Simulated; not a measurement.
# TiAu (Pm-3m): further runs

The runs below take TiAu through single point, equation of state, with PBEsol.

All numbers are computed with an electronic-structure code; they aren't measurements. Logs are shortened: lines on timing, memory, paths and dates and some standing lists are left out, and cuts for length are marked.

**1. Starting point**

Symmetry: Pm-3m, No. 221, cubic system. Conventional cell: a = 3.254 Å, b = 3.254 Å, c = 3.254 Å, α = 90.00°, β = 90.00°, γ = 90.00°. Around Au (site symmetry m-3m) lie 8 Ti at 2.82 Å. Ti (site symmetry m-3m) has 8 Au at 2.82 Å as nearest neighbours.

Measurements of this composition are mostly on another form, of space group No. 51.

**2. Single point, PBEsol, 16.19 Å³/atom (volume scaled by 0.94)**

Contents of input.yaml:

```yaml
crystal:
  lattice:
    - [3.1875731978, 0.0, 0.0]
    - [0.0, 3.1875731978, 0.0]
    - [0.0, 0.0, 3.1875731978]
  atoms:
    - { symbol: Au, position: [0.0, 0.0, 0.0] }
    - { symbol: Ti, position: [0.5, 0.5, 0.5] }
hamiltonian:
  xc: pbesol
  pseudopotentials: { kind: paw }
kpoints:
  mp_grid: { grid: [8, 8, 8] }
scf:
  occupations: { method: fermi_dirac, width: 0.05 }
output:
  forces: true
  stress: true
  eigenvalues: true
  write_density: true
  write_potential: true
  elf: true
  volumetric_format: npy
```

Potentials or basis: built-in PAW.

Started as:

```sh
dft run input.yaml --threads 2 --pin off --max-ram 5632MiB --backend cpu --events-out ev --progress --plain --runs-dir out
```

Output:

```text
Warning: RAYON_NUM_THREADS=2 ignored (pool sized by the plan → 2); use --threads N
Engine: dft, x86_64-unknown-linux-gnu
Pseudopotentials: kind: paw
Pseudopotential: Au, paw, valence charge 19, recommended cutoff 420 eV (normal), Au.paw
Pseudopotential: Ti, paw, valence charge 12, recommended cutoff 420 eV (normal), Ti.paw
Functional definition: PBEsol
  exchange = pbesol_x
  correlation = pbesol_c
Crystal: 2 atoms, lattice volume = 32.388 Å³
Basis set: ecut = 420 eV, 619 PW (Γ), exchange–correlation on 48×48×48 points (8 copies of the dense FFT grid, shifted against one another)
Bands: 20, of which v1, the nominal top of the filled ones, is band 16 counted from 1 (15 counted from 0)
Symmetry: 48 space group operations
Space group: Pm-3m (ITA 221), of the structure as read, at distance tolerance 3.2e-5 Å
k-points: 35 of 512
Non-local potential: Au, projectors of the file, l = 0: 3, l = 1: 2, l = 2: 2, l = 3: 1
Non-local potential: Ti, projectors of the file, l = 0: 3, l = 1: 2, l = 2: 3, l = 3: 1
PAW form: soft (Blöchl's): semilocal exchange-correlation on the pseudo side does not see the compensation charge
PAW frozen core: Au, regenerated for the run's functional, and the local potential with it (the file was generated under x = pbe(κ = 0.804, μ = 0.2195149727645171), c = pbe(β = 0.06672455060314922))
PAW frozen core: Ti, regenerated for the run's functional, and the local potential with it (the file was generated under x = pbe(κ = 0.804, μ = 0.2195149727645171), c = pbe(β = 0.06672455060314922))
PAW one-centre angular grid: Au, 590 points (default); XC on 64 Gauss nodes
PAW one-centre angular grid: Ti, 590 points (default); XC on 64 Gauss nodes
Initial density: superposition of atomic densities (neutral atoms: chi_scale 0, normalization atom), corrected by the library's trained network
Initial wavefunctions: pseudopotential atomic-orbital guess
Functional: x = pbesol(κ = 0.804, μ = 0.12345679012345678), c = pbesol(β = 0.046)
SCF iter   1: F=—  HF=-15481.676428 eV  |F-HF|=—  |Δ(HF+E_count)|=         —  Δρ=7.26e-3  dr2=1.16e-2  ethr=1.77e-3  ⟨swp⟩=4.3  Hψ=2658  notcnv=0
preconditioner: auto → none  [metal: Δε(μ)=0.017 eV  Ē_g=6.317 eV  σ=0.050 eV  W_gap=0.08  n_scr=6 (ndim 8)  ℏωp=25.3 eV  f_vac=0.000  D(μ)=3.79/eV (n_scr^D=56)  sad-step TF]
SCF iter   2: F=—  HF=-15481.674635 eV  |F-HF|=—  |Δ(HF+E_count)|=   1.79e-3  Δρ=3.94e-3  dr2=3.43e-3  ethr=3.74e-5  ⟨swp⟩=2.0  Hψ=1102  notcnv=0
SCF iter   3: F=—  HF=-15481.673834 eV  |F-HF|=—  |Δ(HF+E_count)|=   8.01e-4  Δρ=2.76e-4  dr2=1.79e-5  ethr=1.11e-5  ⟨swp⟩=2.0  Hψ=1096  notcnv=0
SCF iter   4: F=—  HF=-15481.673843 eV  |F-HF|=—  |Δ(HF+E_count)|=   9.22e-6  Δρ=6.45e-5  dr2=1.28e-6  ethr=5.77e-8  ⟨swp⟩=2.2  Hψ=1095  notcnv=0
iter 5 did not close the SCF: its close was put off for the readings that it lacked (scf_convergence_deferred on its scf_iter line)
SCF iter   5: F=-15481.673843 eV  HF=-15481.673843 eV  |F-HF|=2.48e-8  |Δ(HF+E_count)|=   2.65e-7  Δρ=1.04e-5  dr2=2.68e-8  ethr=4.14e-9  ⟨swp⟩=2.3  Hψ=1126  notcnv=0
SCF iter   6: F=-15481.673843 eV  HF=-15481.673843 eV  |F-HF|=6.29e-10  |Δ(HF+E_count)|=   6.13e-9  Δρ=1.77e-6  dr2=7.12e-10  ethr=8.65e-11  ⟨swp⟩=4.9  Hψ=3833  notcnv=0
SCF 1 converged in 6 iterations: F = -15481.673843 eV  dr2 = 7.12e-10
SCF converged after 6 iterations
Free energy (F): -15481.673843 eV
Harris-Foulkes:  -15481.673843 eV  (|F-HF|=6.29e-10)
Internal energy: -15481.643062 eV  (E = F + TS)
E sigma→0 (E₀):  -15481.658452 eV
Entropy (-TS):   -0.030781 eV (-15.390 meV/atom)
Fermi energy:    18.611287 eV
--- Per-component energies (eV) ---
  E_band       = -365.222599
  E_kinetic    = 877.983921
  E_local      = -2542.499998  (includes V_loc(G=0)·N_el)
  E_nonlocal   = 83.133644
  E_hartree    = 1073.269886
  E_xc         = -325.418019
  E_vxc        = -398.962036  (∫ρ·V_xc dr)
  E_paw        = -10586.221274  (= ΣΔE_a)
  E_vpaw       = -531.419393  (= ΣTr[D̂ρ^β])
  E_aug_tail   = 0.001452  (compensation charges beyond the density's cutoff)
  E_ewald      = -4062.341538
  E_core_change = 0.448863  (= ΣΔE_core)
  E_smearing   = -0.030781  (= −TS)
  E_closure    = -0.000000  (closes the sum)
  Σ components = -15481.673843   (vs F -15481.673843, Δ=0.00e0)
--- Forces (eV/Å), atoms counted from 1 ---
  atom   1  Au    -0.00000000    -0.00000000     0.00000000
  atom   2  Ti     0.00000000    -0.00000000     0.00000000
  max |Σ_I F_I| component: 1.28e-29 eV/Å
--- Stress (GPa, compression-positive) ---
        4.778698       0.000000       0.000000
        0.000000       4.778698       0.000000
        0.000000       0.000000       4.778698
  P = ⅓ Tr σ = 4.7787 GPa (47.787 kbar)
--- Band table (eV; the first three rows and the last of 35) ---
  k-point 0: bands = ["-87.9103", "-39.2608", "-39.2608", "-39.2608", "-38.5359", "-14.8203", "-14.8203", "-14.8203", "9.4550", "11.9107", "11.9107", "14.0142", "14.0142", "14.0142", "18.8923", "18.8923", "20.7205", "20.7205", "20.7205", "25.5328"]
  k-point 1: bands = ["-87.9101", "-39.2694", "-39.2604", "-39.2604", "-38.5300", "-14.8455", "-14.8191", "-14.8191", "9.7422", "11.9971", "12.0869", "13.9502", "13.9502", "14.0589", "18.7237", "18.9256", "20.3048", "20.3048", "20.6338", "24.2805"]
  k-point 2: bands = ["-87.9099", "-39.2898", "-39.2594", "-39.2594", "-38.5161", "-14.9059", "-14.8163", "-14.8163", "10.5131", "12.2226", "12.5996", "13.8002", "13.8002", "14.1710", "18.3024", "18.7276", "19.5657", "19.5657", "20.4213", "22.2977"]
  k-point 34: bands = ["-87.9079", "-39.2892", "-39.2892", "-39.2892", "-38.4941", "-14.9515", "-14.9515", "-14.9515", "12.5700", "12.5700", "12.5700", "15.2091", "15.2091", "16.4677", "16.4677", "16.4677", "20.9813", "20.9813", "21.1895", "26.5206"]
```

Run time: 0.59 s. Hardware: 2 threads of AMD EPYC 9R45 (Zen 5), shared host; peak memory 0.34 GiB.

What came out:

- Free energy: -15481.6738 eV
- Pressure: 4.8 GPa
- Band gap on the k mesh: none (metal or under the smearing width)

Caveat: the PAW data sets come from PBE, with cores solved anew for the run's functional, which leaves a small shift of forces and pressure.

**3. Single point, PBEsol, 16.54 Å³/atom (volume scaled by 0.96)**

Contents of input.yaml:

```yaml
crystal:
  lattice:
    - [3.2100216359, 0.0, 0.0]
    - [0.0, 3.2100216359, 0.0]
    - [0.0, 0.0, 3.2100216359]
  atoms:
    - { symbol: Au, position: [0.0, 0.0, 0.0] }
    - { symbol: Ti, position: [0.5, 0.5, 0.5] }
hamiltonian:
  xc: pbesol
  pseudopotentials: { kind: paw }
kpoints:
  mp_grid: { grid: [8, 8, 8] }
scf:
  occupations: { method: fermi_dirac, width: 0.05 }
output:
  forces: true
  stress: true
  eigenvalues: true
```

Potentials or basis: built-in PAW.

Started as:

```sh
dft run input.yaml --threads 2 --pin off --max-ram 5632MiB --backend cpu --events-out ev --progress --plain --runs-dir out
```

It took 0.45 s on 2 threads of AMD EPYC 9R45 (Zen 5), shared host; peak memory 0.33 GiB.

It converged, with:

- Free energy: -15481.6864 eV
- Pressure: 1.1 GPa
- Band gap on the k mesh: none (metal or under the smearing width)

Caveat: the PAW data sets come from PBE, with cores solved anew for the run's functional, which leaves a small shift of forces and pressure.

**4. Single point, PBEsol, 16.88 Å³/atom (volume scaled by 0.98)**

Edit input.yaml of step 3 so:

```diff
@@ -2,5 +2,5 @@
   lattice:
-    - [3.2100216359, 0.0, 0.0]
-    - [0.0, 3.2100216359, 0.0]
-    - [0.0, 0.0, 3.2100216359]
+    - [3.2321604158, 0.0, 0.0]
+    - [0.0, 3.2321604158, 0.0]
+    - [0.0, 0.0, 3.2321604158]
   atoms:
```

Started as:

```sh
dft run input.yaml --threads 2 --pin off --max-ram 5632MiB --backend cpu --events-out ev --progress --plain --runs-dir out
```

Wall time 0.52 s (2 threads of AMD EPYC 9R45 (Zen 5), shared host); peak memory 0.34 GiB.

The run converged. Its results:

- Free energy: -15481.6842 eV
- Pressure: -2.1 GPa
- Band gap on the k mesh: none (metal or under the smearing width)

Caveat: the PAW data sets come from PBE, with cores solved anew for the run's functional, which leaves a small shift of forces and pressure.

**5. Single point, PBEsol, 17.23 Å³/atom**

Edit input.yaml of step 4 so:

```diff
@@ -2,5 +2,5 @@
   lattice:
-    - [3.2321604158, 0.0, 0.0]
-    - [0.0, 3.2321604158, 0.0]
-    - [0.0, 0.0, 3.2321604158]
+    - [3.254, 0.0, 0.0]
+    - [0.0, 3.254, 0.0]
+    - [0.0, 0.0, 3.254]
   atoms:
@@ -19 +19,5 @@
   eigenvalues: true
+  write_density: true
+  write_potential: true
+  elf: true
+  volumetric_format: npy
```

Started as:

```sh
dft run input.yaml --threads 2 --pin off --max-ram 5632MiB --backend cpu --events-out ev --progress --plain --runs-dir out
```

Wall time 0.62 s (2 threads of AMD EPYC 9R45 (Zen 5), shared host); peak memory 0.34 GiB.

The run converged. Its results:

| Quantity | Value |
| --- | --- |
| Free energy | -15481.6689 eV |
| Pressure | -5.0 GPa |
| Band gap on the k mesh | none (metal or under the smearing width) |

Caveat: the PAW data sets come from PBE, with cores solved anew for the run's functional, which leaves a small shift of forces and pressure.

**6. Single point, PBEsol, 17.57 Å³/atom (volume scaled by 1.02)**

Edit input.yaml of step 5 so:

```diff
@@ -2,5 +2,5 @@
   lattice:
-    - [3.254, 0.0, 0.0]
-    - [0.0, 3.254, 0.0]
-    - [0.0, 0.0, 3.254]
+    - [3.2755502969, 0.0, 0.0]
+    - [0.0, 3.2755502969, 0.0]
+    - [0.0, 0.0, 3.2755502969]
   atoms:
@@ -19,5 +19 @@
   eigenvalues: true
-  write_density: true
-  write_potential: true
-  elf: true
-  volumetric_format: npy
```

Potentials or basis: built-in PAW.

Started as:

```sh
dft run input.yaml --threads 2 --pin off --max-ram 5632MiB --backend cpu --events-out ev --progress --plain --runs-dir out
```

Wall time 0.52 s (2 threads of AMD EPYC 9R45 (Zen 5), shared host); peak memory 0.34 GiB.

The run converged. Its results:

- Free energy: -15481.6419 eV
- Pressure: -7.5 GPa
- Band gap on the k mesh: none (metal or under the smearing width)

Caveat: the PAW data sets come from PBE, with cores solved anew for the run's functional, which leaves a small shift of forces and pressure.

**7. Single point, PBEsol, 17.92 Å³/atom (volume scaled by 1.04)**

Edit input.yaml of step 6 so:

```diff
@@ -2,5 +2,5 @@
   lattice:
-    - [3.2755502969, 0.0, 0.0]
-    - [0.0, 3.2755502969, 0.0]
-    - [0.0, 0.0, 3.2755502969]
+    - [3.2968207, 0.0, 0.0]
+    - [0.0, 3.2968207, 0.0]
+    - [0.0, 0.0, 3.2968207]
   atoms:
```

Started as:

```sh
dft run input.yaml --threads 2 --pin off --max-ram 5632MiB --backend cpu --events-out ev --progress --plain --runs-dir out
```

Run time: 0.52 s. Hardware: 2 threads of AMD EPYC 9R45 (Zen 5), shared host; peak memory 0.34 GiB.

The run converged. Its results:

```
Free energy            : -15481.6045 eV
Pressure               : -9.8 GPa
Band gap on the k mesh : none (metal or under the smearing width)
```

Caveat: the PAW data sets come from PBE, with cores solved anew for the run's functional, which leaves a small shift of forces and pressure.

**8. Single point, PBEsol, 18.26 Å³/atom (volume scaled by 1.06)**

Edit input.yaml of step 7 so:

```diff
@@ -2,5 +2,5 @@
   lattice:
-    - [3.2968207, 0.0, 0.0]
-    - [0.0, 3.2968207, 0.0]
-    - [0.0, 0.0, 3.2968207]
+    - [3.3178201242, 0.0, 0.0]
+    - [0.0, 3.3178201242, 0.0]
+    - [0.0, 0.0, 3.3178201242]
   atoms:
@@ -19 +19,5 @@
   eigenvalues: true
+  write_density: true
+  write_potential: true
+  elf: true
+  volumetric_format: npy
```

Started as:

```sh
dft run input.yaml --threads 2 --pin off --max-ram 5632MiB --backend cpu --events-out ev --progress --plain --runs-dir out
```

Wall time 0.6 s (2 threads of AMD EPYC 9R45 (Zen 5), shared host); peak memory 0.35 GiB.

It converged, with:

```
Free energy            : -15481.5581 eV
Pressure               : -11.8 GPa
Band gap on the k mesh : none (metal or under the smearing width)
```

Caveat: the PAW data sets come from PBE, with cores solved anew for the run's functional, which leaves a small shift of forces and pressure.

**9. Equation of state, PBEsol**

Potentials or basis: built-in PAW.

This step only gathers the single runs of the series.

What came out:

* Equilibrium volume: 16.65 Å³/atom
* Bulk modulus: 159 GPa
* Pressure derivative of the bulk modulus: 4.8

Energy against volume, from the lowest point:
| volume (Å³/atom) | energy (meV/atom) |
| --- | --- |
| 16.194 | 6.28 |
| 16.538 | 0.00 |
| 16.883 | 1.10 |
| 17.228 | 8.77 |
| 17.572 | 22.27 |
| 17.917 | 40.93 |
| 18.261 | 64.17 |

Spin-orbit coupling is left out, which matters for the levels of Au.
